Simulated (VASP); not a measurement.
This VASP 6.6.1 run on LiBr needs a look.

INCAR

```
ALGO = Fast
BPARAM = 20.0
CPARAM = 0.0093
EDIFF = 1E-8
ENCUT = 35
GGA = PS
ISIF = 2
ISMEAR = -5
IVDW_NL = 2
LASPH = T
LCHARG = F
LEPSILON = T
LREAL = F
LUSE_VDW = T
LWAVE = F
NELM = 82
PREC = Accurate
SIGMA = 0.05
```

LiBr.cif

```cif
data_LiBr
_cell_length_a 5.50130000
_cell_length_b 5.50130000
_cell_length_c 5.50130000
_cell_angle_alpha 90.00000000
_cell_angle_beta 90.00000000
_cell_angle_gamma 90.00000000
_space_group_name_H-M_alt 'Fm-3m'
_space_group_name_Hall '-F 4 2 3'
_space_group_IT_number 225
loop_
_space_group_symop_operation_xyz
'x,y,z'
'-x,-y,-z'
'-y,x,z'
'y,-x,-z'
'-x,-y,z'
'x,y,-z'
'y,-x,z'
'-y,x,-z'
'x,-y,-z'
'-x,y,z'
'-y,-x,-z'
'y,x,z'
'-x,y,-z'
'x,-y,z'
'y,x,-z'
'-y,-x,z'
'z,x,y'
'-z,-x,-y'
'z,-y,x'
'-z,y,-x'
'z,-x,-y'
'-z,x,y'
'z,y,-x'
'-z,-y,x'
'-z,x,-y'
'z,-x,y'
'-z,-y,-x'
'z,y,x'
'-z,-x,y'
'z,x,-y'
'-z,y,x'
'z,-y,-x'
'y,z,x'
'-y,-z,-x'
'x,z,-y'
'-x,-z,y'
'-y,z,-x'
'y,-z,x'
'-x,z,y'
'x,-z,-y'
'-y,-z,x'
'y,z,-x'
'-x,-z,-y'
'x,z,y'
'y,-z,-x'
'-y,z,x'
'x,-z,y'
'-x,z,-y'
'x,y+1/2,z+1/2'
'-x,-y+1/2,-z+1/2'
'-y,x+1/2,z+1/2'
'y,-x+1/2,-z+1/2'
'-x,-y+1/2,z+1/2'
'x,y+1/2,-z+1/2'
'y,-x+1/2,z+1/2'
'-y,x+1/2,-z+1/2'
'x,-y+1/2,-z+1/2'
'-x,y+1/2,z+1/2'
'-y,-x+1/2,-z+1/2'
[... 41 lines left out ...]
'-x+1/2,-y,z+1/2'
'x+1/2,y,-z+1/2'
'y+1/2,-x,z+1/2'
'-y+1/2,x,-z+1/2'
'x+1/2,-y,-z+1/2'
'-x+1/2,y,z+1/2'
'-y+1/2,-x,-z+1/2'
'y+1/2,x,z+1/2'
'-x+1/2,y,-z+1/2'
'x+1/2,-y,z+1/2'
'y+1/2,x,-z+1/2'
'-y+1/2,-x,z+1/2'
'z+1/2,x,y+1/2'
'-z+1/2,-x,-y+1/2'
'z+1/2,-y,x+1/2'
'-z+1/2,y,-x+1/2'
'z+1/2,-x,-y+1/2'
'-z+1/2,x,y+1/2'
'z+1/2,y,-x+1/2'
'-z+1/2,-y,x+1/2'
'-z+1/2,x,-y+1/2'
'z+1/2,-x,y+1/2'
'-z+1/2,-y,-x+1/2'
'z+1/2,y,x+1/2'
'-z+1/2,-x,y+1/2'
'z+1/2,x,-y+1/2'
'-z+1/2,y,x+1/2'
'z+1/2,-y,-x+1/2'
'y+1/2,z,x+1/2'
'-y+1/2,-z,-x+1/2'
'x+1/2,z,-y+1/2'
'-x+1/2,-z,y+1/2'
'-y+1/2,z,-x+1/2'
'y+1/2,-z,x+1/2'
'-x+1/2,z,y+1/2'
'x+1/2,-z,-y+1/2'
'-y+1/2,-z,x+1/2'
'y+1/2,z,-x+1/2'
'-x+1/2,-z,-y+1/2'
'x+1/2,z,y+1/2'
'y+1/2,-z,-x+1/2'
'-y+1/2,z,x+1/2'
'x+1/2,-z,y+1/2'
'-x+1/2,z,-y+1/2'
'x+1/2,y+1/2,z'
'-x+1/2,-y+1/2,-z'
'-y+1/2,x+1/2,z'
'y+1/2,-x+1/2,-z'
'-x+1/2,-y+1/2,z'
'x+1/2,y+1/2,-z'
'y+1/2,-x+1/2,z'
'-y+1/2,x+1/2,-z'
'x+1/2,-y+1/2,-z'
'-x+1/2,y+1/2,z'
'-y+1/2,-x+1/2,-z'
'y+1/2,x+1/2,z'
'-x+1/2,y+1/2,-z'
'x+1/2,-y+1/2,z'
'y+1/2,x+1/2,-z'
'-y+1/2,-x+1/2,z'
'z+1/2,x+1/2,y'
'-z+1/2,-x+1/2,-y'
'z+1/2,-y+1/2,x'
'-z+1/2,y+1/2,-x'
'z+1/2,-x+1/2,-y'
'-z+1/2,x+1/2,y'
'z+1/2,y+1/2,-x'
'-z+1/2,-y+1/2,x'
'-z+1/2,x+1/2,-y'
'z+1/2,-x+1/2,y'
'-z+1/2,-y+1/2,-x'
'z+1/2,y+1/2,x'
'-z+1/2,-x+1/2,y'
'z+1/2,x+1/2,-y'
'-z+1/2,y+1/2,x'
'z+1/2,-y+1/2,-x'
'y+1/2,z+1/2,x'
'-y+1/2,-z+1/2,-x'
'x+1/2,z+1/2,-y'
'-x+1/2,-z+1/2,y'
'-y+1/2,z+1/2,-x'
'y+1/2,-z+1/2,x'
'-x+1/2,z+1/2,y'
'x+1/2,-z+1/2,-y'
'-y+1/2,-z+1/2,x'
'y+1/2,z+1/2,-x'
'-x+1/2,-z+1/2,-y'
'x+1/2,z+1/2,y'
'y+1/2,-z+1/2,-x'
'-y+1/2,z+1/2,x'
'x+1/2,-z+1/2,y'
'-x+1/2,z+1/2,-y'
loop_
_atom_site_label
_atom_site_type_symbol
_atom_site_symmetry_multiplicity
_atom_site_Wyckoff_symbol
_atom_site_fract_x
_atom_site_fract_y
_atom_site_fract_z
_atom_site_occupancy
Br1 Br 4 b 0.5000000000 0.0000000000 0.0000000000 1
Li1 Li 4 a 0.0000000000 0.0000000000 0.0000000000 1
```

Contents of KPOINTS:

```
k-points
0
Gamma
  5 5 5
```

Contents of POSCAR:

```
Br Li
 1.0000000000000000
     5.5012999999999996    0.0000000000000000    0.0000000000000000
     0.0000000000000000    5.5012999999999996    0.0000000000000000
     0.0000000000000000    0.0000000000000000    5.5012999999999996
 Br  Li 
   4   4
Cartesian
  2.7506499999999994  0.0000000000000000  0.0000000000000000
  0.0000000000000000  2.7506499999999994  0.0000000000000000
  0.0000000000000000  0.0000000000000000  2.7506499999999994
  2.7506499999999994  2.7506499999999998  2.7506499999999998
  0.0000000000000000  0.0000000000000000  0.0000000000000000
  0.0000000000000000  2.7506499999999998  2.7506499999999998
  2.7506499999999998  0.0000000000000000  2.7506499999999998
  2.7506499999999998  2.7506499999999998  0.0000000000000000
```

Potentials or basis: VASP PAW PBE potentials, release 64 (Br, Li_sv).

The run is started by

```console
$ ase convert -i cif -o vasp LiBr.cif POSCAR
$ cat potpaw_PBE.64/Br/POTCAR potpaw_PBE.64/Li_sv/POTCAR > POTCAR
$ mpirun -np 1 vasp_std > vasp.out
```

OUTCAR:

```text
BPARAM = 20.0
   EDIFF = 1E-8
   ENCUT = 35
   GGA = PS
   ISIF = 2
   ISMEAR = -5
   IVDW_NL = 2
   LASPH = T
   LEPSILON = T
   LREAL = F
   NELM = 82
   PREC = Accurate

 ion  position               nearest neighbor table
   1  0.500  0.000  0.000-
   2  0.000  0.500  0.000-
   3  0.000  0.000  0.500-
   4  0.500  0.500  0.500-
   5  0.000  0.000  0.000-
   6  0.000  0.500  0.500-
   7  0.500  0.000  0.500-
   8  0.500  0.500  0.000-

  LATTYP: Found a simple cubic cell.
 ALAT       =     5.5013000000

  Lattice vectors:

 A1 = (   5.5013000000,   0.0000000000,   0.0000000000)
 A2 = (   0.0000000000,   5.5013000000,   0.0000000000)
 A3 = (   0.0000000000,   0.0000000000,   5.5013000000)

Analysis of symmetry for initial positions (statically):
=====================================================================
[... 278 lines left out ...]
  z     0.00000     0.00000     0.00000     0.00000     0.00000     0.00000

 PIEZOELECTRIC TENSOR (including local field effects)  for field in x, y, z        (C/m^2)
          XX          YY          ZZ          XY          YZ          ZX
  --------------------------------------------------------------------------------
  x     0.00000     0.00000     0.00000     0.00000     0.00000     0.00000
  y     0.00000     0.00000     0.00000     0.00000     0.00000     0.00000
  z     0.00000     0.00000     0.00000     0.00000     0.00000     0.00000

 BORN EFFECTIVE CHARGES (including local field effects) (in |e|, cummulative output)
 ---------------------------------------------------------------------------------
 ion    1
    1    -0.79705     0.00000     0.00000
    2     0.00000    -0.79705     0.00000
    3     0.00000    -0.00000    -0.79705
 ion    2
    1    -0.79705     0.00000     0.00000
    2     0.00000    -0.79705     0.00000
    3     0.00000    -0.00000    -0.79705
 ion    3
    1    -0.79705     0.00000     0.00000
    2     0.00000    -0.79705     0.00000
    3     0.00000    -0.00000    -0.79705
 ion    4
    1    -0.79705     0.00000     0.00000
    2     0.00000    -0.79705     0.00000
    3     0.00000    -0.00000    -0.79705
 ion    5
    1     0.79705     0.00000     0.00000
    2    -0.00000     0.79705    -0.00000
    3     0.00000    -0.00000     0.79705
 ion    6
    1     0.79705    -0.00000     0.00000
    2    -0.00000     0.79705     0.00000
    3     0.00000     0.00000     0.79705
 ion    7
    1     0.79705     0.00000     0.00000
    2     0.00000     0.79705    -0.00000
    3     0.00000     0.00000     0.79705
 ion    8
    1     0.79705     0.00000     0.00000
    2    -0.00000     0.79705     0.00000
    3    -0.00000     0.00000     0.79705
```

On the terminal:

```text
POSCAR found type information on POSCAR BrLi
[... 135 lines left out ...]
Total rVV10 correction in eV:      0.3202513    43.5799340
Total rVV10 correction in eV:      0.3202523    43.
```

How did it end, and where is the flaw?

The run converged. The input holds a flaw that was put in on purpose: cutoff typed in rydberg (ENCUT = 35). The program doesn't stop on it, so the numbers can't be trusted though the run ends normally.

Timing: the VASP run behind this (8 atoms in its input) took 78 s of wall time on one MPI rank of Intel Xeon Platinum 8559C (Emerald Rapids). The host was shared with other jobs, which can slow a run.
